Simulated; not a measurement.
# HfS₂ with one F guest: a line through a two-coordinate scan, part 2 of 3

How does the energy of HfS₂ with one F guest (13 atoms in the cell, cell charge −1) vary with place of F13 along a2, at place of F13 along a1 = 0.250?

DFT PBE+D3(BJ), scalar-relativistic, plane waves, PAW. Earlier steps stand in the parts before.

## 4. Grid point (3/12, 1/12) of the map's two axes

Contents of input.yaml:

```yaml
crystal:
  lattice:
    - [-3.6063452515, 0.0, 5.7701083843]
    - [-3.6063452515, 0.0, -5.7701083843]
    - [3.6063452515, -6.2463732052, 0.0]
  atoms:
    - { symbol: Hf, position: [0.0, 0.0, 0.5] }
    - { symbol: Hf, position: [0.0, 0.0, 1.0] }
    - { symbol: Hf, position: [0.5, 0.5, 0.5] }
    - { symbol: Hf, position: [0.5, 0.5, 1.0] }
    - { symbol: S, position: [0.5404901793, 0.792843154, 0.3333333333] }
    - { symbol: S, position: [0.5404901793, 0.792843154, 0.8333333333] }
    - { symbol: S, position: [0.0404901793, 0.292843154, 0.3333333333] }
    - { symbol: S, position: [0.0404901793, 0.292843154, 0.8333333333] }
    - { symbol: S, position: [0.4595098207, 0.207156846, 0.1666666667] }
    - { symbol: S, position: [0.4595098207, 0.207156846, 0.6666666667] }
    - { symbol: S, position: [0.9595098207, 0.707156846, 0.1666666667] }
    - { symbol: S, position: [0.9595098207, 0.707156846, 0.6666666667] }
    - { symbol: F, position: [0.25, 0.0, 0.6666666667] }
total_charge: -1
basis:
  ecutwfc: 420
kpoints:
  mp_grid: { grid: [4, 4, 4] }
hamiltonian:
  xc: pbe
  dispersion: d3bj
scf:
  occupations: { method: gaussian, width: 0.05 }
output:
  forces: true
  stress: true
  eigenvalues: true
  write_density: true
  write_potential: true
  elf: true
  volumetric_format: npy
```

On the command line:

```console
> dft run input.yaml --threads 4 --pin off --max-ram 8192MiB --backend cpu --events-out ev --progress --plain --runs-dir out
```

What it wrote:

```text
[... 41 lines left out ...]
SCF 1 converged in 13 iterations: F = -70914.913343 eV  dr2 = 7.33e-8
SCF converged after 13 iterations
Free energy (F): -70914.913343 eV
Harris-Foulkes:  -70914.913343 eV  (|F-HF|=6.79e-8)
Internal energy: -70914.905246 eV  (E = F + TS)
E sigma→0 (E₀):  -70914.909295 eV
Entropy (-TS):   -0.008097 eV (-0.623 meV/atom)
Fermi energy:    11.339444 eV
--- Per-component energies (eV) ---
  E_band       = -709.694571
  E_kinetic    = 2791.807585
  E_local      = -32888.255789  (includes V_loc(G=0)·N_el)
  E_nonlocal   = -4669.326526
  E_hartree    = 15180.282151
  E_xc         = -2073.666451
  E_vxc        = -1888.841210  (∫ρ·V_xc dr)
  E_paw        = -32716.147243  (= ΣΔE_a)
  E_vpaw       = 5584.363310  (= ΣTr[D̂ρ^β])
  E_aug_tail   = 0.002109  (compensation charges beyond the density's cutoff)
  E_ewald      = -16535.344827
  E_disp       = -4.256255  (pairwise vdW)
  E_smearing   = -0.008097  (= −TS)
  E_closure    = 0.000000  (closes the sum)
  E_deformation_potential = -16.851610  (in the stress; not in F)
  Σ components = -70914.913343   (vs F -70914.913343, Δ=0.00e0)
--- Forces (eV/Å), atoms counted from 1 ---
  atom   1  Hf     1.61431828     5.41384360    -7.37241827
  atom   2  Hf     0.33888774    -0.06734734    -0.01915578
  atom   3  Hf     0.25535451     0.07006819    -0.13648585
  atom   4  Hf    -0.93160751    -0.23578790    -0.23614588
  atom   5  S      0.08392813    -0.30284665    -0.00925556
  atom   6  S     -0.02431423    -0.05248708    -0.16942941
  atom   7  S      0.09766577     0.18173090    -0.26733374
  atom   8  S     -0.00126126     0.01435105    -0.03163802
  atom   9  S      0.04172300     0.12872553     0.06365149
  atom  10  S    -12.74723917    -1.23467838     0.49862035
  atom  11  S     -0.07609485    -0.00030049     0.12614414
  atom  12  S      4.49581508    -0.04828094    -0.13466155
  atom  13  F      6.85289781    -3.86702149     7.68806871
  max |Σ_I F_I| component: 7.33e-5 eV/Å
--- Stress (GPa, compression-positive) ---
       16.832062       1.854207      -1.512485
        1.854207       1.533951      -4.504743
       -1.512485      -4.504744       7.562103
  P = ⅓ Tr σ = 8.6427 GPa (86.427 kbar)
--- Band table (eV; the first three rows and the last of 36) ---
  k-point 0: bands = ["-52.0045", "-51.8377", "-51.6323", "-51.5748", "-22.7531", "-20.7161", "-20.6727", "-20.5756", "-20.5157", "-20.4879", "-20.3918", "-20.3371", "-20.3121", "-20.2860", "-20.2579", "-20.1957", "-18.1530", "-5.2282", "-3.1756", "-2.1725", "-2.0660", "-2.0356", "-1.9542", "-1.9227", "-1.9181", "-1.9094", "-1.8524", "-1.8300", "-1.8074", "-1.7880", "-1.7815", "-1.7711", "-1.7679", "-1.7603", "-1.7547", "-1.7040", "-1.6618", "-1.6348", "-1.5730", "-1.5693", "-1.5594", "-1.5570", "-1.5483", "-1.5318", "-1.5235", "-1.5118", "-1.5071", "-1.5032", "-1.4845", "-1.3882", "-1.2819", "-1.1588", "-1.0867", "0.0565", "0.1434", "1.2436", "4.8144", "5.0391", "5.1988", "5.4020", "6.1864", "6.6311", "7.1199", "7.2029", "7.2171", "7.2977", "7.3076", "7.4347", "7.4942", "7.7739", "7.8791", "8.1308", "8.7733", "8.8929", "8.9394", "9.0324", "9.4664", "9.8308", "10.0091", "10.9020", "11.2878", "11.3992", "11.8142", "12.1409", "12.4109", "13.3808", "14.0889", "14.1187", "14.2274", "14.3271", "14.3404", "14.4449", "15.1563", "15.2482", "15.4559", "15.5139"]
  k-point 1: bands = ["-52.0045", "-51.8377", "-51.6322", "-51.5748", "-22.7522", "-20.7017", "-20.6647", "-20.5729", "-20.5246", "-20.4894", "-20.3879", "-20.3318", "-20.3126", "-20.2919", "-20.2708", "-20.2057", "-18.1510", "-5.2261", "-3.0188", "-2.2135", "-2.1089", "-2.0200", "-1.9738", "-1.9416", "-1.9249", "-1.9049", "-1.8762", "-1.8297", "-1.8056", "-1.7758", "-1.7733", "-1.7707", "-1.7600", "-1.7549", "-1.7510", "-1.6865", "-1.6489", "-1.6431", "-1.5739", "-1.5716", "-1.5673", "-1.5567", "-1.5456", "-1.5279", "-1.5184", "-1.5123", "-1.5055", "-1.4927", "-1.4835", "-1.3956", "-1.3350", "-1.2495", "-1.1373", "0.0651", "0.1455", "1.2259", "5.1268", "5.3321", "5.5208", "5.6739", "6.1303", "6.5897", "6.8207", "6.9965", "7.1535", "7.2013", "7.3694", "7.4381", "7.5709", "7.8318", "8.0873", "8.1703", "8.3581", "8.4649", "8.7440", "8.8501", "8.8773", "9.2085", "9.9412", "11.3921", "11.4938", "11.6009", "11.8818", "12.6091", "12.7340", "13.3090", "13.6973", "13.7895", "13.9396", "14.1540", "14.2481", "14.3600", "14.9432", "15.2382", "15.4691", "15.8255"]
  k-point 2: bands = ["-52.0045", "-51.8377", "-51.6322", "-51.5748", "-22.7512", "-20.6846", "-20.6549", "-20.5770", "-20.5313", "-20.4903", "-20.3846", "-20.3137", "-20.3058", "-20.3041", "-20.2987", "-20.2142", "-18.1489", "-5.2240", "-2.7138", "-2.4844", "-2.1193", "-2.0066", "-1.9719", "-1.9415", "-1.9321", "-1.9014", "-1.8826", "-1.8294", "-1.8052", "-1.7734", "-1.7718", "-1.7616", "-1.7552", "-1.7510", "-1.7368", "-1.6857", "-1.6678", "-1.6245", "-1.5874", "-1.5732", "-1.5689", "-1.5560", "-1.5448", "-1.5277", "-1.5154", "-1.5152", "-1.5059", "-1.4870", "-1.4410", "-1.4016", "-1.3890", "-1.3129", "-1.2068", "0.0718", "0.1453", "1.2088", "5.6528", "5.7729", "5.8420", "5.9229", "6.0845", "6.6088", "6.7491", "6.9291", "7.0430", "7.1743", "7.2437", "7.4244", "7.4669", "7.4966", "7.6572", "7.9269", "8.0497", "8.2622", "8.4660", "8.7852", "8.8802", "9.3278", "9.4396", "11.4746", "11.5735", "12.4800", "12.5241", "12.6269", "12.9719", "12.9755", "13.2218", "13.3601", "13.4519", "13.8542", "14.2504", "14.3456", "15.3467", "15.4620", "15.5304", "15.6233"]
  k-point 35: bands = ["-52.0045", "-51.8377", "-51.6322", "-51.5748", "-22.7513", "-20.6846", "-20.6549", "-20.5770", "-20.5313", "-20.4903", "-20.3846", "-20.3137", "-20.3058", "-20.3041", "-20.2987", "-20.2143", "-18.1486", "-5.2248", "-2.4401", "-2.2975", "-2.2063", "-2.1183", "-2.0473", "-1.9891", "-1.9334", "-1.8930", "-1.8552", "-1.8288", "-1.8053", "-1.7739", "-1.7719", "-1.7624", "-1.7591", "-1.7549", "-1.7005", "-1.6873", "-1.6777", "-1.6536", "-1.6095", "-1.5734", "-1.5688", "-1.5565", "-1.5448", "-1.5245", "-1.5160", "-1.5138", "-1.5059", "-1.4872", "-1.4709", "-1.4302", "-1.4081", "-1.3959", "-1.3404", "0.0990", "0.1580", "1.2031", "5.7688", "5.9802", "6.0544", "6.2543", "6.3747", "6.4536", "6.5606", "6.7357", "6.8056", "7.1291", "7.2859", "7.4254", "7.4337", "7.6282", "7.7079", "7.7731", "8.0816", "8.1413", "8.4841", "8.7890", "8.8957", "9.0181", "9.1331", "11.3746", "11.5271", "12.4156", "12.7154", "12.7469", "13.1149", "13.2818", "13.3627", "13.6500", "13.7952", "13.9643", "14.1756", "14.2795", "15.0235", "15.1261", "15.2176", "15.4432"]
```

It took 14 s on 4 threads of AMD EPYC 9R45 (Zen 5), shared host; peak memory 1.2 GiB.

Density in a lattice plane of the grid's cell (edges 6.80 and 7.21 Å, at 1.000 of the third edge), which holds Hf and F.

Values in e/Å³, 12 rows by 12 columns:
```
 7.67  1.08  0.15  0.09  0.06  0.04  0.08  0.22  0.32  0.26  0.37  4.17
 0.26  0.16  0.11  0.10  0.09  0.04  0.08  0.17  0.19  0.14  0.14  0.26
 0.16  0.15  0.37  2.23  1.09  0.12  0.06  0.06  0.06  0.06  0.10  0.15
 0.29  0.35  2.71 13.38  2.74  0.20  0.07  0.03  0.03  0.05  0.10  0.16
 8.13  4.29  1.59  2.36  0.53  0.20  0.08  0.04  0.06  0.09  0.15  1.18
34.08  8.81  0.41  0.20  0.17  0.11  0.06  0.11  0.19  0.21  0.39  8.77
 8.09  1.20  0.15  0.09  0.06  0.04  0.08  0.21  0.32  0.26  0.36  4.31
 0.28  0.16  0.11  0.06  0.03  0.03  0.08  0.16  0.19  0.14  0.13  0.28
 0.16  0.14  0.10  0.06  0.06  0.06  0.06  0.06  0.06  0.06  0.10  0.14
 0.26  0.26  0.14  0.14  0.19  0.16  0.07  0.03  0.03  0.05  0.10  0.16
 7.67  4.17  0.37  0.26  0.32  0.21  0.08  0.04  0.06  0.09  0.14  1.08
35.47  9.07  0.40  0.21  0.19  0.11  0.06  0.11  0.19  0.21  0.39  9.07
```
Columns run along the first of these edges and rows up along the second, over one cell in 12 and 12 even steps from the bottom left corner. Atoms in the plane (fractional): Hf at (0.00, 0.50), Hf at (0.00, 0.00), F at (0.25, 0.67).

ELF in the same plane.

Ten even steps from '0' (0.01) to '9' (0.84):
```
9961123321015899851499
7510100000037999841268
1111000000037888631012
1111024420013554211111
2211499961000110001222
1004988961000000001222
1116966841220000001111
7743888523530000011015
9982353236510123321169
9993011354101477741499
9961011221014899851499
7521110000037999841268
1011100000036888620011
1122200000013554210111
2222100011000110001222
1111112455310000001221
1210126888630000001111
7862148999730000011015
9994158998510123321169
8994147774101477641499
```
Columns run along the first of these edges and rows up along the second, over one cell in 22 and 20 even steps from the bottom left corner. Atoms in the plane (fractional): Hf at (0.00, 0.50), Hf at (0.00, 0.00), F at (0.25, 0.67).

Both are smooth fields of the valence electrons: close to the nuclei they are not physical.

The highest ELF values outside the cores: 0.96 beside S, off the lines to its neighbours, 0.9 Å from S; 0.92 in the shell around S, 0.9 Å from S; 0.88 on the S–Hf line, 0.8 Å from S.

## 5. Grid point (3/12, 2/12) of the map's two axes

input.yaml, as its differences from that of step 4:

```diff
@@ -18,3 +18,3 @@
     - { symbol: S, position: [0.9595098207, 0.707156846, 0.6666666667] }
-    - { symbol: F, position: [0.25, 0.0, 0.6666666667] }
+    - { symbol: F, position: [0.25, 0.0, 0.7083333333] }
 total_charge: -1
```

On the command line:

```console
> dft run input.yaml --threads 4 --pin off --max-ram 8192MiB --backend cpu --events-out ev --progress --plain --runs-dir out
```

What it wrote (excerpt; [...] marks lines left out):

```text
[...]
SCF converged after 13 iterations
Free energy (F): -70916.456965 eV
[...]
E sigma→0 (E₀):  -70916.452862 eV
Entropy (-TS):   -0.008207 eV (-0.631 meV/atom)
Fermi energy:    11.283104 eV
[...]
--- Forces (eV/Å), atoms counted from 1 ---
  atom   1  Hf     0.41650370     2.43536011    -2.73985244
  atom   2  Hf     0.41418078    -0.01856678    -0.02791370
  atom   3  Hf     0.15670449     0.02803189    -0.07572629
[...]
  atom   5  S     -0.07047853    -0.14882751    -0.03939065
  atom   6  S     -0.00892214    -0.10899621    -0.05410082
  atom   7  S      0.11211311     0.08178762    -0.18153711
  atom   8  S     -0.01002004    -0.02182333    -0.16656060
[...]
--- Stress (GPa, compression-positive) ---
       15.001107       0.239195      -0.291629
        0.239195       0.750134      -1.878413
       -0.291629      -1.878413       3.609859
  P = ⅓ Tr σ = 6.4537 GPa (64.537 kbar)
--- Band table (eV; the first three rows and the last of 36) ---
[...]
```

Run time: 14 s. Hardware: 4 threads of AMD EPYC 9R45 (Zen 5), shared host; peak memory 1.2 GiB.

## 6. The run at (3/12, 3/12) of the map's two axes

input.yaml, as its differences from that of step 5:

```diff
@@ -18,3 +18,3 @@
     - { symbol: S, position: [0.9595098207, 0.707156846, 0.6666666667] }
-    - { symbol: F, position: [0.25, 0.0, 0.7083333333] }
+    - { symbol: F, position: [0.25, 0.0, 0.75] }
 total_charge: -1
```

On the command line:

```console
> dft run input.yaml --threads 4 --pin off --max-ram 8192MiB --backend cpu --events-out ev --progress --plain --runs-dir out
```

What it wrote (excerpt; [...] marks lines left out):

```text
[...]
SCF converged after 12 iterations
Free energy (F): -70917.197488 eV
[...]
E sigma→0 (E₀):  -70917.193039 eV
Entropy (-TS):   -0.008897 eV (-0.684 meV/atom)
Fermi energy:    11.181786 eV
[...]
--- Forces (eV/Å), atoms counted from 1 ---
  atom   1  Hf     0.00000000     0.44673315    -0.46834397
  atom   2  Hf     0.28725962     0.02080952    -0.02558891
  atom   3  Hf    -0.00000000    -0.16964848     0.08107660
[...]
  atom   5  S     -0.16527760     0.06244516    -0.10711483
  atom   6  S      0.00000000    -0.12058813     0.07667342
  atom   7  S      0.16527760     0.06244516    -0.10711483
  atom   8  S      0.00000000    -0.03818795    -0.33294347
[...]
--- Stress (GPa, compression-positive) ---
       12.980832       0.000000       0.000000
        0.000000       1.292886      -0.360890
        0.000000      -0.360890       1.587577
  P = ⅓ Tr σ = 5.2871 GPa (52.871 kbar)
--- Band table (eV; the first three rows and the last of 24) ---
[...]
```

It took 8.5 s on 4 threads of AMD EPYC 9R45 (Zen 5), shared host; peak memory 1.1 GiB.

## 7. The run at (3/12, 4/12) of the map's two axes

input.yaml, as its differences from that of step 6:

```diff
@@ -18,3 +18,3 @@
     - { symbol: S, position: [0.9595098207, 0.707156846, 0.6666666667] }
-    - { symbol: F, position: [0.25, 0.0, 0.75] }
+    - { symbol: F, position: [0.25, 0.0, 0.7916666667] }
 total_charge: -1
```

On the command line:

```console
> dft run input.yaml --threads 4 --pin off --max-ram 8192MiB --backend cpu --events-out ev --progress --plain --runs-dir out
```

What it wrote (excerpt; [...] marks lines left out):

```text
Warning: RAYON_NUM_THREADS=4 ignored (pool sized by the plan → 4); use --threads N
[...]
Pseudopotentials: kind: paw
Pseudopotential: Hf, paw, valence charge 26, recommended cutoff 420 eV (normal), Hf.paw
Pseudopotential: S, paw, valence charge 6, recommended cutoff 420 eV (normal), S.paw
Pseudopotential: F, paw, valence charge 7, recommended cutoff 420 eV (normal), F.paw
Functional definition: PBE
[...]
Crystal: 13 atoms, lattice volume = 259.962 Å³
[...]
  atom   5  S     -0.14475778     0.17429638    -0.14957079
  atom   6  S      0.03595905    -0.14794145     0.16070566
  atom   7  S      0.28585796     0.17088471    -0.13908366
  atom   8  S     -0.02989451    -0.03125584    -0.42934944
[...]
--- Stress (GPa, compression-positive) ---
        9.938153       1.221341       0.157945
        1.221341       3.810433       0.063832
        0.157944       0.063832       0.583028
  P = ⅓ Tr σ = 4.7772 GPa (47.772 kbar)
--- Band table (eV; the first three rows and the last of 36) ---
[...]
```

Wall time 13 s (4 threads of AMD EPYC 9R45 (Zen 5), shared host); peak memory 1.2 GiB.

## 8. Grid point (3/12, 5/12) of the map's two axes

input.yaml, as its differences from that of step 7:

```diff
@@ -18,3 +18,3 @@
     - { symbol: S, position: [0.9595098207, 0.707156846, 0.6666666667] }
-    - { symbol: F, position: [0.25, 0.0, 0.7916666667] }
+    - { symbol: F, position: [0.25, 0.0, 0.8333333333] }
 total_charge: -1
```

On the command line:

```console
> dft run input.yaml --threads 4 --pin off --max-ram 8192MiB --backend cpu --events-out ev --progress --plain --runs-dir out
```

What it wrote (excerpt; [...] marks lines left out):

```text
Warning: RAYON_NUM_THREADS=4 ignored (pool sized by the plan → 4); use --threads N
[...]
Pseudopotentials: kind: paw
Pseudopotential: Hf, paw, valence charge 26, recommended cutoff 420 eV (normal), Hf.paw
Pseudopotential: S, paw, valence charge 6, recommended cutoff 420 eV (normal), S.paw
Pseudopotential: F, paw, valence charge 7, recommended cutoff 420 eV (normal), F.paw
Functional definition: PBE
[...]
Crystal: 13 atoms, lattice volume = 259.962 Å³
[...]
  atom   5  S     -0.09355557     0.09727189    -0.15771045
  atom   6  S      0.06747793    -0.20943131     0.16968119
  atom   7  S      0.30183556     0.15149014    -0.14037402
  atom   8  S     -0.04743394    -0.00483594    -0.42646517
[...]
--- Stress (GPa, compression-positive) ---
        6.399755       3.270153       0.132706
        3.270153       7.359053       0.111027
        0.132706       0.111026       0.569442
  P = ⅓ Tr σ = 4.7761 GPa (47.761 kbar)
--- Band table (eV; the first three rows and the last of 36) ---
[...]
```

Wall time 14 s (4 threads of AMD EPYC 9R45 (Zen 5), shared host); peak memory 1.2 GiB.

## 9. Grid point (3/12, 6/12) of the map's two axes

input.yaml, as its differences from that of step 8:

```diff
@@ -18,3 +18,3 @@
     - { symbol: S, position: [0.9595098207, 0.707156846, 0.6666666667] }
-    - { symbol: F, position: [0.25, 0.0, 0.8333333333] }
+    - { symbol: F, position: [0.25, 0.0, 0.875] }
 total_charge: -1
```

On the command line:

```console
> dft run input.yaml --threads 4 --pin off --max-ram 8192MiB --backend cpu --events-out ev --progress --plain --runs-dir out
```

What it wrote (excerpt; [...] marks lines left out):

```text
[...]
SCF converged after 12 iterations
Free energy (F): -70917.199517 eV
[...]
E sigma→0 (E₀):  -70917.194772 eV
Entropy (-TS):   -0.009490 eV (-0.730 meV/atom)
Fermi energy:    11.184686 eV
[...]
--- Forces (eV/Å), atoms counted from 1 ---
  atom   1  Hf     0.14648166     0.25163444    -0.04693326
  atom   2  Hf     0.40165670    -0.23081830    -0.45521328
  atom   3  Hf    -0.14088546     0.07539434     0.07275651
[...]
  atom   5  S     -0.07455987     0.04363848    -0.18610301
  atom   6  S     -0.05147161    -0.15537022     0.15127770
  atom   7  S      0.15635222     0.10194551    -0.11173243
  atom   8  S     -0.04494725     0.02689674    -0.32454335
[...]
--- Stress (GPa, compression-positive) ---
        4.222013       5.056295      -0.317344
        5.056295      10.054928       0.180859
       -0.317345       0.180860       1.570419
  P = ⅓ Tr σ = 5.2825 GPa (52.825 kbar)
--- Band table (eV; the first three rows and the last of 36) ---
[...]
```

It took 14 s on 4 threads of AMD EPYC 9R45 (Zen 5), shared host; peak memory 1.2 GiB.

## 10. The run at (3/12, 7/12) of the map's two axes

input.yaml, as its differences from that of step 9:

```diff
@@ -18,3 +18,3 @@
     - { symbol: S, position: [0.9595098207, 0.707156846, 0.6666666667] }
-    - { symbol: F, position: [0.25, 0.0, 0.875] }
+    - { symbol: F, position: [0.25, 0.0, 0.9166666667] }
 total_charge: -1
```

On the command line:

```console
> dft run input.yaml --threads 4 --pin off --max-ram 8192MiB --backend cpu --events-out ev --progress --plain --runs-dir out
```

What it wrote (excerpt; [...] marks lines left out):

```text
Warning: RAYON_NUM_THREADS=4 ignored (pool sized by the plan → 4); use --threads N
[...]
Pseudopotentials: kind: paw
Pseudopotential: Hf, paw, valence charge 26, recommended cutoff 420 eV (normal), Hf.paw
Pseudopotential: S, paw, valence charge 6, recommended cutoff 420 eV (normal), S.paw
Pseudopotential: F, paw, valence charge 7, recommended cutoff 420 eV (normal), F.paw
Functional definition: PBE
[...]
Crystal: 13 atoms, lattice volume = 259.962 Å³
[...]
  atom   5  S     -0.07243424     0.04289011    -0.21901395
  atom   6  S     -0.17437767     0.02411706     0.12136069
  atom   7  S      0.13576180     0.05425312    -0.19503717
  atom   8  S     -0.04115139     0.01789776    -0.15361515
[...]
--- Stress (GPa, compression-positive) ---
        4.497250       6.251329      -1.741231
        6.251329      11.188502       0.674000
       -1.741231       0.674001       3.608181
  P = ⅓ Tr σ = 6.4313 GPa (64.313 kbar)
--- Band table (eV; the first three rows and the last of 36) ---
[...]
```

It took 13 s on 4 threads of AMD EPYC 9R45 (Zen 5), shared host; peak memory 1.2 GiB.

## 11. Grid point (3/12, 8/12) of the map's two axes

input.yaml, as its differences from that of step 10:

```diff
@@ -18,3 +18,3 @@
     - { symbol: S, position: [0.9595098207, 0.707156846, 0.6666666667] }
-    - { symbol: F, position: [0.25, 0.0, 0.9166666667] }
+    - { symbol: F, position: [0.25, 0.0, 0.9583333333] }
 total_charge: -1
```

On the command line:

```console
> dft run input.yaml --threads 4 --pin off --max-ram 8192MiB --backend cpu --events-out ev --progress --plain --runs-dir out
```

What it wrote (excerpt; [...] marks lines left out):

```text
[...]
SCF converged after 13 iterations
Free energy (F): -70914.917060 eV
[...]
E sigma→0 (E₀):  -70914.913004 eV
Entropy (-TS):   -0.008111 eV (-0.624 meV/atom)
Fermi energy:    11.343740 eV
[...]
--- Forces (eV/Å), atoms counted from 1 ---
  atom   1  Hf     0.12977992     0.34456299    -0.06535478
  atom   2  Hf     5.45438599    -1.36228643    -7.35139038
  atom   3  Hf     0.15956373     0.21622617    -0.16296773
[...]
  atom   5  S     -0.05391286     0.04003333    -0.23857033
  atom   6  S     -0.21379761     0.20200154     0.06051884
  atom   7  S      0.20865874    -0.00685766    -0.28759603
  atom   8  S     -0.00492601     0.00717177    -0.01693725
[...]
--- Stress (GPa, compression-positive) ---
        6.953821       7.538112      -4.582998
        7.538112      11.433892       0.954006
       -4.582998       0.954006       7.522381
  P = ⅓ Tr σ = 8.6367 GPa (86.367 kbar)
--- Band table (eV; the first three rows and the last of 36) ---
[...]
```

Run time: 14 s. Hardware: 4 threads of AMD EPYC 9R45 (Zen 5), shared host; peak memory 1.2 GiB.

(Part 2 of 3 ends here.)
